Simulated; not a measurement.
MnCl2 (Scacchite):

```
Mn Cl
1.0
     1.84300    1.06406    5.82333
    -1.84300    1.06406    5.82333
     0.00000   -2.12811    5.82333
Mn Cl
1 2
Direct
  0.00000 0.00000 0.00000
  0.75000 0.75000 0.75000
  0.25000 0.25000 0.25000
```

| Item | Value |
| --- | --- |
| Program | unnamed code |
| Task | single point |
| Functional | PBE |
| Potentials or basis | built-in PAW |
| Cutoff | 420 eV (not typed: the program's choice for these potentials) |
| k mesh | 9 × 9 × 9 |
| Occupations | fermi-dirac, width 0.05 eV |
| Spin | collinear spin, ferromagnetic start |
| Starting moments | [4.0, 0.0, 0.0] μB |

On this cell: pressure -0.6 GPa; largest force 0.531 eV/Å; net moment 5.00 μB per cell; site moments Mn +4.41; Cl +0.11 μB; band gap on the k mesh 1.73 eV, indirect (least direct gap 1.75 eV).

The same run follows on a disturbed copy (atoms moved at random, drawn with an rms of 0.05 Å):

```
Mn Cl
1.0
     1.84300    1.06406    5.82333
    -1.84300    1.06406    5.82333
     0.00000   -2.12811    5.82333
Mn Cl
1 2
Direct
  0.98000 0.99278 0.01944
  0.74740 0.75072 0.74798
  0.24567 0.24913 0.26269
```

What changes?

The energy moves by -4.5 meV/atom; pressure 0.3 GPa; largest force 0.477 eV/Å; net moment 5.00 μB per cell; site moments Mn +4.36; Cl +0.11 μB; band gap on the k mesh 1.69 eV, indirect (least direct gap 1.72 eV).

Forces in eV/Å, atoms in the order of the input:
```
Mn   0.040  0.125  0.355
Cl  -0.010 -0.085 -0.469
Cl  -0.030 -0.040  0.115
```

Stress tensor (GPa, compression positive):
```
 0.46  0.05  0.06
 0.05  0.29 -0.13
 0.06 -0.13  0.13
```

Caveats: odd divisions of the mesh miss points on the zone boundary, where band edges often lie, so the gap on the mesh can be too wide; the cell's inner coordinates are idealised or old, which leaves forces on the atoms; a cell with one magnetic atom can't hold antiferromagnetic order, which such compounds often take.

A k mesh can miss the band edges.

Cost: of two timed runs behind this (PBE single point; inputs of 3 atoms), the shorter took 7.6 s of wall time and the longer 60 s, on 2 threads of Arm Neoverse V2. Launch command: `dft run input.yaml --threads 2 --pin off --max-ram 5120MiB --backend cpu --events-out ev --progress --plain --runs-dir out`. The hosts were shared, so the times are rough. The program was a development build.
